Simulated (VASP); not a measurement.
BiClO:

```xyz
6
Lattice="3.8855 0.0000 0.0000 0.0000 3.8855 0.0000 0.0000 0.0000 7.3489" Properties=species:S:1:pos:R:3 pbc="T T T"
Bi    1.9428    0.0000    2.4181
Bi    0.0000    1.9428    4.9308
Cl    0.0000    1.9428    1.0818
Cl    1.9428    0.0000    6.2671
O     0.0000    0.0000    3.6745
O     1.9428    1.9428    3.6745
```

- Program: VASP 6.6.1
- Task: relaxation of cell and atoms
- Functional: LDA
- Potentials or basis: VASP PAW LDA potentials, release 64 (Bi_d, Cl, O)
- Cutoff: 600 eV
- k mesh: 8 × 8 × 4
- Occupations: gaussian, width 0.03 eV
- Spin: no spin polarisation

At the start: pressure -2.9 GPa; volume 18.49 Å³/atom.

Task: How do energy, volume and symmetry change on relaxing?

Result: Over 14 steps the energy falls by 6.5 meV/atom and the volume is 17.73 Å³/atom (-4.1 %); space group P4/nmm (No. 129, to 0.05 Å).

Step by step:
| step | energy change (eV) | largest force (eV/Å) | pressure (GPa) | volume (Å³) |
| --- | --- | --- | --- | --- |
| 1 | 0.0000 | 0.1164 | -2.90 | 110.95 |
| 2 | -0.0100 | 0.5991 | 2.51 | 105.67 |
| 3 | -0.0282 | 0.3100 | -0.04 | 107.97 |
| 4 | -0.0339 | 0.0927 | -0.04 | 107.48 |
| 5 | -0.0345 | 0.0482 | -0.06 | 107.26 |
| 6 | -0.0357 | 0.0528 | 0.00 | 107.07 |
| 7 | -0.0377 | 0.0654 | 0.15 | 106.49 |
| 8 | -0.0377 | 0.0664 | 0.19 | 106.40 |
| 9 | -0.0378 | 0.0625 | -0.41 | 106.76 |
| 10 | -0.0381 | 0.0493 | -0.15 | 106.59 |
| 11 | -0.0387 | 0.0164 | -0.13 | 106.44 |
| 12 | -0.0388 | 0.0116 | -0.07 | 106.33 |
| 13 | -0.0388 | 0.0113 | -0.04 | 106.34 |
| 14 | -0.0388 | 0.0059 | -0.04 | 106.39 |

Final structure:
```xyz
6
Lattice="3.8563 0.0000 0.0000 0.0000 3.8563 0.0000 0.0000 0.0000 7.1544" Properties=species:S:1:pos:R:3 pbc="T T T"
Bi    1.9281    0.0000    2.3232
Bi    0.0000    1.9281    4.8312
Cl    0.0000    1.9281    1.0348
Cl    1.9281    0.0000    6.1196
O     0.0000    0.0000    3.5772
O     1.9281    1.9281    3.5772
```

The LDA cell relaxation behind this (6 atoms in its input) needed 19 min (wall time) on 2 MPI ranks of AMD EPYC 7R43 (Zen 3). The command was `mpirun -np 2 vasp_std > vasp.out`. The host was shared, so the time is rough.
